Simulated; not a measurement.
**Li2CuO2: reading a single point**

```
Li O Cu
1.0
    -1.81824    1.42193    4.66750
     1.81824   -1.42193    4.66750
     1.81824    1.42193   -4.66750
Li O Cu
2 2 1
Direct
  0.71870 0.71870 0.00000
  0.28130 0.28130 0.00000
  0.64270 0.14270 0.50000
  0.35730 0.85730 0.50000
  0.00000 0.00000 0.00000
```

The numbers come from plane-wave PAW DFT: PBE0, collinear spin, 420 eV, 8×8×8 Γ-centred k points, fermi-dirac occupations (width 0.1 eV). Nothing was relaxed.

Magnetic state (reached from a saved solution, and it need not be the lowest): Cu5 up.

Stress: The pressure is 1.1 GPa (compression positive), so with the atoms held at these fractions the cell would first expand. The principal stresses 0.2, 1.2, 1.9 GPa differ, so its shape would change too.
Band edges: Within 0.7 eV of the edges, the states project mainly on O p (77 %) and Cu d (20 %) below the gap and on Cu d (64 %) and O p (29 %) above it.
Electronic structure: The gap is 3.87 eV, indirect or between spins (the least direct gap found is 5.10 eV).
Forces: The largest is on Li2 (and as large on other atoms): 0.18 eV/Å, components (0.00, 0.00, 0.18). It makes 132° with the line to a nearest neighbour, O3 at 1.92 Å.

Origin: a database entry at a rescaled volume. Caveats: the exchange threshold is loose for a stress; the SCF threshold is loose for a stress.

Time and hardware: the run behind this (5 atoms in its input) took 9 min of wall time on 2 threads (processor not recorded). Command: `dft run input.yaml --threads 2 --pin off --max-ram 5120MiB --backend cpu --events-out ev --progress --plain --runs-dir out`. The program was a development build.
